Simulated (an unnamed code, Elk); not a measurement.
Files that Elk wrote for CuCl, in atomic units. The calculation used DFT, PBE, all-electron APW+lo, Dirac cores, scalar-relativistic bands in Elk 11.2.3 with local patches.

```xyz
4
Lattice="3.9100 0.0000 0.0000 -1.9550 3.3862 0.0000 0.0000 0.0000 6.4200" Properties=species:S:1:pos:R:3 pbc="T T T"
Cu    0.0000    2.2574    0.0000
Cu    1.9550    1.1287    3.2100
Cl    0.0000    2.2574    2.4717
Cl    1.9550    1.1287    5.6817
```

The cell is COD entry 9008865, as deposited and not checked against the literature; nothing was relaxed.

The runs use a Γ-centred 9×9×5 k mesh, Fermi–Dirac smearing of 0.0816 eV, R·Kmax = 8 on the mean sphere radius, lmax = 10, no spin polarisation; local orbitals for empty d or f shells were added to the species files; the unnamed code's LAPW agrees with Elk's plain run of this crystal within 0.15 eV in the gap (where the two part, Elk's levels and gaps are left out).

LINENGY.OUT

```
Species : 1 (Cu), atom : 1
 APW functions :
  l = 0, energy derivative = 0 :   0.1500000000    
  l = 1, energy derivative = 0 :   0.1500000000    
  l = 2, energy derivative = 0 :   0.1500000000    
  l = 3, energy derivative = 0 :   0.1500000000    
  l = 4, energy derivative = 0 :   0.1500000000    
  l = 5, energy derivative = 0 :   0.1500000000    
  l = 6, energy derivative = 0 :   0.1500000000    
  l = 7, energy derivative = 0 :   0.1500000000    
  l = 8, energy derivative = 0 :   0.1500000000    
  l = 9, energy derivative = 0 :   0.1500000000    
  l = 10, energy derivative = 0 :   0.1500000000    
 local-orbital functions :
  l.o. = 1, l = 0, energy derivative = 0 :   0.1500000000    
  l.o. = 1, l = 0, energy derivative = 1 :   0.1500000000    
  l.o. = 2, l = 1, energy derivative = 0 :   0.1500000000    
  l.o. = 2, l = 1, energy derivative = 1 :   0.1500000000    
  l.o. = 3, l = 2, energy derivative = 0 :   0.1500000000    
  l.o. = 3, l = 2, energy derivative = 1 :   0.1500000000    
  l.o. = 4, l = 1, energy derivative = 0 :   0.1500000000    
  l.o. = 4, l = 1, energy derivative = 0 :   -2.389420995    
  l.o. = 5, l = 2, energy derivative = 0 :   0.1500000000    
  l.o. = 5, l = 2, energy derivative = 0 :   0.1016053621    
  l.o. = 6, l = 2, energy derivative = 0 :   0.1500000000    
  l.o. = 6, l = 2, energy derivative = 1 :   0.1500000000    
  l.o. = 6, l = 2, energy derivative = 2 :   0.1500000000    
Species : 1 (Cu), atom : 2
 APW functions :
  l = 0, energy derivative = 0 :   0.1500000000    
  l = 1, energy derivative = 0 :   0.1500000000    
  l = 2, energy derivative = 0 :   0.1500000000    
  l = 3, energy derivative = 0 :   0.1500000000    
  l = 4, energy derivative = 0 :   0.1500000000    
  l = 5, energy derivative = 0 :   0.1500000000    
  l = 6, energy derivative = 0 :   0.1500000000    
  l = 7, energy derivative = 0 :   0.1500000000    
  l = 8, energy derivative = 0 :   0.1500000000    
  l = 9, energy derivative = 0 :   0.1500000000    
  l = 10, energy derivative = 0 :   0.1500000000    
 local-orbital functions :
  l.o. = 1, l = 0, energy derivative = 0 :   0.1500000000    
  l.o. = 1, l = 0, energy derivative = 1 :   0.1500000000    
  l.o. = 2, l = 1, energy derivative = 0 :   0.1500000000    
  l.o. = 2, l = 1, energy derivative = 1 :   0.1500000000    
  l.o. = 3, l = 2, energy derivative = 0 :   0.1500000000    
  l.o. = 3, l = 2, energy derivative = 1 :   0.1500000000    
  l.o. = 4, l = 1, energy derivative = 0 :   0.1500000000    
  l.o. = 4, l = 1, energy derivative = 0 :   -2.389420995    
  l.o. = 5, l = 2, energy derivative = 0 :   0.1500000000    
  l.o. = 5, l = 2, energy derivative = 0 :   0.1016053621    
  l.o. = 6, l = 2, energy derivative = 0 :   0.1500000000    
  l.o. = 6, l = 2, energy derivative = 1 :   0.1500000000    
  l.o. = 6, l = 2, energy derivative = 2 :   0.1500000000    
Species : 2 (Cl), atom : 1
 APW functions :
  l = 0, energy derivative = 0 :   0.1500000000    
  l = 1, energy derivative = 0 :   0.1500000000    
  l = 2, energy derivative = 0 :   0.1500000000    
  l = 3, energy derivative = 0 :   0.1500000000    
  l = 4, energy derivative = 0 :   0.1500000000    
  l = 5, energy derivative = 0 :   0.1500000000    
  l = 6, energy derivative = 0 :   0.1500000000    
  l = 7, energy derivative = 0 :   0.1500000000    
  l = 8, energy derivative = 0 :   0.1500000000    
  l = 9, energy derivative = 0 :   0.1500000000    
  l = 10, energy derivative = 0 :   0.1500000000    
 local-orbital functions :
  l.o. = 1, l = 0, energy derivative = 0 :   0.1500000000    
  l.o. = 1, l = 0, energy derivative = 1 :   0.1500000000    
  l.o. = 2, l = 1, energy derivative = 0 :   0.1500000000    
  l.o. = 2, l = 1, energy derivative = 1 :   0.1500000000    
  l.o. = 3, l = 0, energy derivative = 0 :   0.1500000000    
  l.o. = 3, l = 0, energy derivative = 0 :  -0.2421187346    
  l.o. = 4, l = 2, energy derivative = 0 :   0.3000000000    
  l.o. = 4, l = 2, energy derivative = 1 :   0.3000000000    
  l.o. = 5, l = 2, energy derivative = 0 :   0.3000000000    
  l.o. = 5, l = 2, energy derivative = 1 :   0.3000000000    
  l.o. = 5, l = 2, energy derivative = 2 :   0.3000000000    
Species : 2 (Cl), atom : 2
 APW functions :
  l = 0, energy derivative = 0 :   0.1500000000    
  l = 1, energy derivative = 0 :   0.1500000000    
  l = 2, energy derivative = 0 :   0.1500000000    
  l = 3, energy derivative = 0 :   0.1500000000    
  l = 4, energy derivative = 0 :   0.1500000000    
  l = 5, energy derivative = 0 :   0.1500000000    
  l = 6, energy derivative = 0 :   0.1500000000    
  l = 7, energy derivative = 0 :   0.1500000000    
  l = 8, energy derivative = 0 :   0.1500000000    
  l = 9, energy derivative = 0 :   0.1500000000    
  l = 10, energy derivative = 0 :   0.1500000000    
 local-orbital functions :
  l.o. = 1, l = 0, energy derivative = 0 :   0.1500000000    
  l.o. = 1, l = 0, energy derivative = 1 :   0.1500000000    
  l.o. = 2, l = 1, energy derivative = 0 :   0.1500000000    
  l.o. = 2, l = 1, energy derivative = 1 :   0.1500000000    
  l.o. = 3, l = 0, energy derivative = 0 :   0.1500000000    
  l.o. = 3, l = 0, energy derivative = 0 :  -0.2421187346    
  l.o. = 4, l = 2, energy derivative = 0 :   0.3000000000    
  l.o. = 4, l = 2, energy derivative = 1 :   0.3000000000    
  l.o. = 5, l = 2, energy derivative = 0 :   0.3000000000    
  l.o. = 5, l = 2, energy derivative = 1 :   0.3000000000    
  l.o. = 5, l = 2, energy derivative = 2 :   0.3000000000
```

EFG.OUT

```
(electric field gradient tensor is in Cartesian coordinates)
Species :    1 (Cu), atom :    1
 EFG tensor :
  0.4945228675E-01 -0.7390287947E-10 -0.3046567620E-10
 -0.7390287947E-10  0.4945228667E-01  0.1670464062E-10
 -0.3046567620E-10  0.1670464062E-10 -0.9890457342E-01
 trace :  -0.1665334537E-15
 eigenvalues :
 -0.9890457342E-01  0.4945228662E-01  0.4945228679E-01
Species :    1 (Cu), atom :    2
 EFG tensor :
  0.4945228672E-01 -0.1998031749E-10 -0.9749956752E-12
 -0.1998031749E-10  0.4945228670E-01  0.1389580923E-11
 -0.9749956752E-12  0.1389580923E-11 -0.9890457342E-01
 trace :   0.4440892099E-15
 eigenvalues :
 -0.9890457342E-01  0.4945228669E-01  0.4945228673E-01
Species :    2 (Cl), atom :    1
 EFG tensor :
 -0.5248437208E-01 -0.4929297973E-10  0.2034492289E-10
 -0.4929297973E-10 -0.5248437213E-01 -0.1102540386E-10
  0.2034492289E-10 -0.1102540386E-10  0.1049687442    
 trace :  -0.3885780586E-15
 eigenvalues :
 -0.5248437216E-01 -0.5248437205E-01  0.1049687442    
Species :    2 (Cl), atom :    2
 EFG tensor :
 -0.5248437209E-01 -0.2246521926E-10 -0.5114527647E-11
 -0.2246521926E-10 -0.5248437212E-01  0.2290531562E-11
 -0.5114527647E-11  0.2290531562E-11  0.1049687442    
 trace :   0.5551115123E-16
 eigenvalues :
 -0.5248437213E-01 -0.5248437208E-01  0.1049687442
```

EVALCORE.OUT

```
Species :    1 (Cu), atom :    1
 n =  1, l =  0, k =  1 :   -324.9376169    
 n =  2, l =  0, k =  1 :   -38.77451925    
 n =  2, l =  1, k =  1 :   -33.93428384    
 n =  2, l =  1, k =  2 :   -33.18102367    
 n =  3, l =  0, k =  1 :   -3.953919443    
Species :    1 (Cu), atom :    2
 n =  1, l =  0, k =  1 :   -324.9376169    
 n =  2, l =  0, k =  1 :   -38.77451925    
 n =  2, l =  1, k =  1 :   -33.93428384    
 n =  2, l =  1, k =  2 :   -33.18102367    
 n =  3, l =  0, k =  1 :   -3.953919443    
Species :    2 (Cl), atom :    1
 n =  1, l =  0, k =  1 :   -100.7912897    
 n =  2, l =  0, k =  1 :   -8.976927761    
 n =  2, l =  1, k =  1 :   -6.774309078    
 n =  2, l =  1, k =  2 :   -6.711942755    
Species :    2 (Cl), atom :    2
 n =  1, l =  0, k =  1 :   -100.7912897    
 n =  2, l =  0, k =  1 :   -8.976927761    
 n =  2, l =  1, k =  1 :   -6.774309078    
 n =  2, l =  1, k =  2 :   -6.711942755
```

**Question.** Convert the first atom's largest eigenvalue in EFG.OUT to Vzz in SI units.

**Answer.** Elk prints second derivatives of an electron's potential energy, so Vzz = −(-0.0989) × 9.7174×10²¹ V/m² = 0.96×10²¹ V/m².

**Question.** The reference level, the valence-band top, lies at 0.12228 Ha. How far below it, in eV, is the 1s level of the first atom?

**Answer.** 8845.3 eV.

Wall times with 4 atoms in the input: unnamed code, 80 s on one thread (processor not recorded). The unnamed code was a development build.
